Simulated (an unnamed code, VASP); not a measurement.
**Co: VASP beside the unnamed code**

INCAR

```
SYSTEM = Co
PREC = Accurate
ENCUT = 600
EDIFF = 1E-7
ISMEAR = 0
SIGMA = 0.1
LREAL = .False.
LASPH = .True.
NELM = 150
ALGO = Fast
ISIF = 3
LWAVE = .False.
LCHARG = .False.
ISPIN = 2
MAGMOM = 1.94
LORBIT = 11
LMAXMIX = 4
GGA = PS
IBRION = 2
NSW = 80
EDIFFG = -0.05
```

KPOINTS

```
regular mesh
0
Gamma
  10 10 10
  0 0 0
```

POSCAR

```
Co
1.0
    0.0000000000      1.7753339114      1.7753339114
    1.7753339114      0.0000000000      1.7753339114
    1.7753339114      1.7753339114      0.0000000000
Co
1
Direct
    0.0000000000      0.0000000000      0.0000000000
```

Input for the unnamed code:

```yaml
crystal:
  lattice:
    - [0.0, 1.7753339114, 1.7753339114]
    - [1.7753339114, 0.0, 1.7753339114]
    - [1.7753339114, 1.7753339114, 0.0]
  atoms:
    - { symbol: Co, position: [0.0, 0.0, 0.0], spin: 1.94 }
basis:
  ecutwfc: 420
kpoints:
  mp_grid: { grid: [10, 10, 10] }
hamiltonian:
  xc: pbesol
scf:
  occupations: { method: gaussian, width: 0.1 }
output:
  forces: true
  stress: true
  eigenvalues: true
  populations: true
magnetization:
  spin_polarized: true
relax:
  adjacent_minimum: "off"
  f_tol: 0.05
  max_steps: 60
  cell: { stress_tol: 0.5 }
```

Alike in both runs: task relaxation of cell and atoms; functional PBEsol; k mesh 10 × 10 × 10; occupations gaussian, width 0.1 eV; collinear spin.

|  | VASP | unnamed code |
| --- | --- | --- |
| version | VASP 6.6.1 | unnamed code |
| potentials or method | VASP PAW PBE potentials, release 64 (Co) | scalar-relativistic, plane waves, PAW |
| plane-wave cutoff (eV) | 600 | 420 |
| valence electrons in the cell | 9 | 17 |

|  | VASP | unnamed code | unnamed code less VASP |
| --- | --- | --- | --- |
| gap on the k mesh at the Fermi level, each at its own relaxed structure (eV) | none | none | - |
| net moment per atom (μB) | 1.67 | 1.68 | +0.019 |
| size of the moment on the site where the two differ most (μB) | 1.67 | 1.74 | +0.069 |
| relaxed volume (Å³/atom) | 10.44 | 10.48 | +0.040 |
| relaxed cell length with the largest relative difference (Å) | 2.453 | 2.456 | +0.0031 |
| energy change over the relaxation (meV/atom) | -36 | -32 | +4.1 |

Site moments also hang on the region over which each program counts them. A gap of «none» marks a metal or a gap that the smearing closes. The two sets of potentials don't hold the same shells in valence.

Caveats: the PAW data sets were made with another functional, which shifts forces and pressure a little (VASP).

How long it took:

|  | VASP | unnamed code |
| --- | --- | --- |
| wall time | not given | 6.6 s |
| run on | 1 core | 1 thread |
| processor | Intel Xeon Platinum 8488C (Sapphire Rapids) | Arm Neoverse V2 |
| launch command | `mpirun -np 1 vasp_std > vasp.out` | `dft run input.yaml --threads 1 --pin off --max-ram 2560MiB --backend cpu --events-out ev --progress --plain --runs-dir out` |

Each time is that of a single run on a host shared with other jobs, which can slow it. The unnamed code's time covers its whole relaxation, of 5 steps. The unnamed code was a development build. These times show the scale of the cost.
